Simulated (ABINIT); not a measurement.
# NbB2 (P6/mmm) in ABINIT: settings compared, part 2 of 2

ABINIT 10.8.3 (patched build). Earlier steps stand in the parts before.

## Step 4: Optical spectrum, PBEsol

The input, run.abi:

```
# Datasets
ndtset 3

# Pseudopotentials
pp_dirpath "./"
pseudos "Nb.upf, B.upf"

# Structure
acell 3*1.0 Angstrom
rprim
     3.0860000000     0.0000000000     0.0000000000
    -1.5430000000     2.6725543961     0.0000000000
     0.0000000000     0.0000000000     3.3060000000
ntypat 2
znucl 41 5
natom 3
typat 1 2 2
xred
            0.0            0.0            0.0
            2/3            1/3            1/2
            1/3            2/3            1/2

# Plane-wave basis
ecut 37.0

# k points
ngkpt 12 12 8
nshiftk 1
shiftk 0.0 0.0 0.5
istwfk *1

# Exchange and correlation
ixc -116133

# Bands and occupations
occopt 3
tsmear 0.05 eV

# SCF cycle
nstep 80

# Output
iomode 3
prteig 0
prtebands 0

# Dataset 1: ground state
nband1 14
tolvrs1 1.0e-12
prtden1 1
prtwf1 0
kptopt1 1

# Dataset 2: empty bands at fixed density
iscf2 -3
getden2 1
nband2 22
nbdbuf2 4
tolwfr2 1.0e-12
nstep2 120
prtden2 0
kptopt2 1

# Dataset 3: wave functions and velocity matrix elements in the full zone
optdriver3 8
wfk_task3 "wfk_optics_fullbz"
getwfk3 2
nband3 18
kptopt3 1
prtevk3 1
inclvkb3 2
```

The input, optic.abi:

```
&FILES
 ddkfile_1 = 'runo_DS3_1_EVK.nc',
 ddkfile_2 = 'runo_DS3_2_EVK.nc',
 ddkfile_3 = 'runo_DS3_3_EVK.nc',
 wfkfile = 'runo_DS3_WFK.nc'
/
&PARAMETERS
 broadening = 0.007350,
 domega = 0.002,
 maxomega = 0.8,
 scissor = 0.000000,
 tolerance = 0.002
/
&COMPUTATIONS
 num_lin_comp = 2,
 lin_comp = 11,33,
 num_nonlin_comp = 0
/
```

Potentials or basis: PseudoDojo NC SR PBEsol v0.4.1 standard.

Run with:

```bash
$ abinit run.abi > log 2>&1
$ optic optic.abi > optic.log 2>&1
```

run.abo:

```text
.Version 10.8.3 of ABINIT
 DATASET    1 : space group P6/m m m (#191); Bravais hP (primitive hexag.)
================================================================================
 Values of the parameters that define the memory need for DATASET  1.
     intxc =       0    ionmov =       0      iscf =       7    lmnmax =       6
     lnmax =       6     mgfft =      36  mpssoang =       3    mqgrid =    3001
     natom =       3  nloc_mem =       1    nspden =       1   nspinor =       1
    nsppol =       1      nsym =      24    n1xccc =    2501    ntypat =       2
    occopt =       3   xclevel =       2
       mpw =        1998          nfft =       36864          nkpt =          76
================================================================================
================================================================================
[... 13 lines left out ...]
 DATASET    3 : space group P6/m m m (#191); Bravais hP (primitive hexag.)
================================================================================
 Values of the parameters that define the memory need for DATASET  3.
     intxc =       0    ionmov =       0      iscf =       7    lmnmax =       6
     lnmax =       6     mgfft =      36  mpssoang =       3    mqgrid =    3001
     natom =       3  nloc_mem =       1    nspden =       1   nspinor =       1
    nsppol =       1      nsym =      24    n1xccc =    2501    ntypat =       2
    occopt =       3   xclevel =       2
       mpw =        1998          nfft =       36864          nkpt =          76
================================================================================
================================================================================

--------------------------------------------------------------------------------
------------- Echo of variables that govern the present computation ------------
--------------------------------------------------------------------------------
 -outvars: echo values of preprocessed input variables --------
            acell      1.8897261259E+00  1.8897261259E+00  1.8897261259E+00 Bohr
              amu      9.29063800E+01  1.08110000E+01
             ecut      3.70000000E+01 Hartree
           getden1          0
           getden2          1
           getden3          0
           getwfk1          0
           getwfk2          0
           getwfk3          2
             iscf1          7
             iscf2         -3
             iscf3          7
              ixc     -116133
[... 359 lines left out ...]
band_energy         : -2.74699597591375E+00
Ewald energy        : -5.73071140235589E+01
psp_core            :  2.27901084757012E+00
xc_dc               : -1.04363708595607E+01
internal            : -6.82114700114632E+01
'-kT*entropy'       : -3.47246106056858E-04
total_energy_dc     : -6.82118172575693E+01
...

================================================================================
== DATASET  3 ==================================================================

--- !DatasetInfo
iteration_state: {dtset: 3, }
dimensions: {natom: 3, nkpt: 76, mband: 18, nsppol: 1, nspinor: 1, nspden: 1, mpw: 1998, }
cutoff_energies: {ecut:  37.0, pawecutdg:  -1.0, }
electrons: {nelect:   1.90000000E+01, charge:   0.00000000E+00, occopt:   3.00000000E+00, tsmear:   1.83746611E-03, }
meta: {optdriver: 8, wfk_task: 7, }
...

 mkfilename : getwfk/=0, take file _WFK from output of DATASET   2.

--------------------------------------------------------------------------------

 Computation of velocity matrix elements (DDK)

 Parameters extracted from the Abinit header:
    ecut:     37.0
    nkpt:    1152
    mband:   22
    nsppol:  1
    nspinor: 1
    useylm:  0
    inclvkb: 2
    bmin: 1, bmax: 22
    Computing diagonal and off-diagonal matrix elements
    Between band index bmin: 1, bmax: 22

== END DATASET(S) ==============================================================
================================================================================

 -outvars: echo values of variables after computation  --------
            acell      1.8897261259E+00  1.8897261259E+00  1.8897261259E+00 Bohr
           etotal1    -6.8211817258E+01
           etotal2    -6.8211817258E+01
           etotal3     0.0000000000E+00
            fcart1    -9.6192920189E-31 -5.5537008365E-31 -0.0000000000E+00
                      -9.6192920189E-31 -7.2198110874E-30 -0.0000000000E+00
                       1.9238584038E-30  7.7751811711E-30 -0.0000000000E+00
            fcart3     0.0000000000E+00  0.0000000000E+00  0.0000000000E+00
                       0.0000000000E+00  0.0000000000E+00  0.0000000000E+00
                       0.0000000000E+00  0.0000000000E+00  0.0000000000E+00
            rprim      3.0860000000E+00  0.0000000000E+00  0.0000000000E+00
                      -1.5430000000E+00  2.6725543961E+00  0.0000000000E+00
                       0.0000000000E+00  0.0000000000E+00  3.3060000000E+00
           strten1    -4.8824254206E-05 -4.8824254402E-05  3.6978263716E-05
                       0.0000000000E+00  0.0000000000E+00  0.0000000000E+00
           strten3     0.0000000000E+00  0.0000000000E+00  0.0000000000E+00
                       0.0000000000E+00  0.0000000000E+00  0.0000000000E+00
           xangst      0.0000000000E+00  0.0000000000E+00  0.0000000000E+00
                       1.5430000000E+00  8.9085146537E-01  1.6530000000E+00
                       1.3873243685E-16  1.7817029307E+00  1.6530000000E+00
             xred      0.0000000000E+00  0.0000000000E+00  0.0000000000E+00
                       6.6666666667E-01  3.3333333333E-01  5.0000000000E-01
                       3.3333333333E-01  6.6666666667E-01  5.0000000000E-01
 Calculation completed.
```

What came out:

| Property | Result |
| --- | --- |
| Free energy | -1856.1381 eV |
| Pressure | 0.6 GPa |

Dielectric function (mean over the directions given):
```tsv
energy (eV)	real part	imaginary part
0.33	35.08	82.27
1.31	5.58	21.22
2.29	2.20	12.82
3.37	4.67	8.07
4.35	7.31	9.86
5.44	4.13	9.10
6.42	2.92	10.06
7.51	0.37	8.20
8.49	0.40	7.99
9.58	-1.50	6.83
10.56	-2.74	5.82
11.65	-2.76	3.92
12.63	-2.54	3.08
13.71	-2.26	2.33
14.69	-1.93	1.62
15.78	-1.49	1.34
16.76	-1.16	0.96
17.85	-0.82	0.82
18.83	-0.60	0.73
19.92	-0.38	0.54
```

Caveat: the intraband (Drude) term is left out; spectra need much finer meshes, so this one isn't converged; independent-particle spectra lack excitons.
